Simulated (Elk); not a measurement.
## MgS (Niningerite) in Elk: the effect of functional

MgS (Niningerite):

```xyz
2
Lattice="0.0000 2.6016 2.6016 2.6016 0.0000 2.6016 2.6016 2.6016 0.0000" Properties=species:S:1:pos:R:3 pbc="T T T"
S     2.6016    2.6016    2.6016
Mg    0.0000    0.0000    0.0000
```

Alike in all runs:

| Item | Value |
| --- | --- |
| Program | Elk 11.2.3 (patched build) |
| Task | band structure |
| Potentials or basis | APW+lo |
| rgkmax | 8 |
| k mesh | 9 × 9 × 9 |
| Occupations | fermi-dirac, width 0.05 eV |
| Spin | no spin polarisation |

```csv
functional,gap on the mesh (eV)
PBEsol,?
LDA,2.69
TB-mBJ,4.13
```

Q: What does the run with functional PBEsol give?

A: gap on the mesh 2.84 eV.

Caveats: the mesh misses the band edges, which the band path finds closer together; this is a model potential without an energy functional, so only levels have meaning (some runs).

Runs at the PBE level aren't shown here.

Wall-clock times with 2 atoms in the input: LDA band structure, 9.7 s; PBEsol band structure, 10 s; TB-mBJ band structure, 41 s. They ran on 2 threads of Arm Neoverse V2. Launch command: `OMP_NUM_THREADS=2 elk`. Each time covers all that its run computed. The hosts were shared, so the times are rough.
